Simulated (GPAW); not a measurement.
Runs of GPAW 26.7.0 on CdSe (Cadmoselite). The structure is hexagonal, space group P6_3mc (No. 186). The conventional cell has a = 4.300 Å, b = 4.300 Å, c = 7.020 Å, α = 90.00°, β = 90.00°, γ = 120.00°. Around Cd (site symmetry 3m) lie 4 Se at 2.61 to 2.70 Å. Se (site symmetry 3m) is surrounded by 4 Cd at 2.61 to 2.70 Å. 

```csv
task,level,potentials or basis,spin,cell,band path,band points,spin axis theta (degrees),spin axis phi (degrees),optimizer,gap on the mesh (eV),pressure (GPa),relaxed volume (Å³/atom),largest force (eV/Å)
band structure,r4SCAN,"GPAW PAW data sets (gpaw-data 1.2.1), pw","SOC, no magnetisation",as given,"GMKGALHA,LM,KH",100,0,0,-,0.93,0.9,-,0.30
relaxation of cell and atoms,SCAN,"GPAW PAW data sets (gpaw-data 1.2.1), pw",off,relaxed,-,-,-,-,BFGS,1.00,0.0,28.56,0.02
relaxation of cell and atoms,TPSS,"GPAW PAW data sets (gpaw-data 1.2.1), pw",off,relaxed to 2 GPa,-,-,-,-,BFGS,0.88,2.0,-,0.01
relaxation of cell and atoms,revPBE,"the program's PAW data sets (release 1.2.1) made for this functional, pw",off,relaxed to -1 GPa,-,-,-,-,LBFGS,(c),-1.1,-,0.02
band structure,TPSS,"GPAW PAW data sets (gpaw-data 1.2.1), pw","SOC, no magnetisation",as given,"GMKGALHA,LM,KH",80,90,45,-,(b),2.4,-,0.27
relaxation of cell and atoms,M06-L,"GPAW PAW data sets (gpaw-data 1.2.1), pw",off,relaxed,-,-,-,-,BFGS,0.85,0.0,(a),0.02
```

Alike in all rows: k mesh 5 × 5 × 3; cutoff (eV) 600; smearing fermi-dirac 0.05 eV.

Problem. Fill in the values left out.

Solution. (a) 29.89; (b) 0.78; (c) 0.55.

Caveats: the PAW data sets were made with another functional, which shifts forces and pressure a little (some runs); the real-space grid changes only in steps as the cell moves (some runs); spin-orbit coupling was added after a scalar SCF, so levels and gaps hold it while energy, forces, pressure and moments don't (some runs); this program's spin-orbit splittings come out too wide for heavy elements (some runs).

A k mesh can miss the band edges, and rows without SOC leave out spin-orbit coupling on Cd, Se.

Wall time of the runs with 4 atoms in the input: revPBE cell relaxation, 90 s; TPSS band structure, 3.8 min; TPSS cell relaxation, 4.3 min; r4SCAN band structure, 6.8 min; SCAN cell relaxation, 10 min; M06-L cell relaxation, 14 min. They ran on one thread of various AMD EPYC and Intel Xeon processors. This isn't a like-for-like benchmark. The hosts were shared with other jobs, which can slow a run.
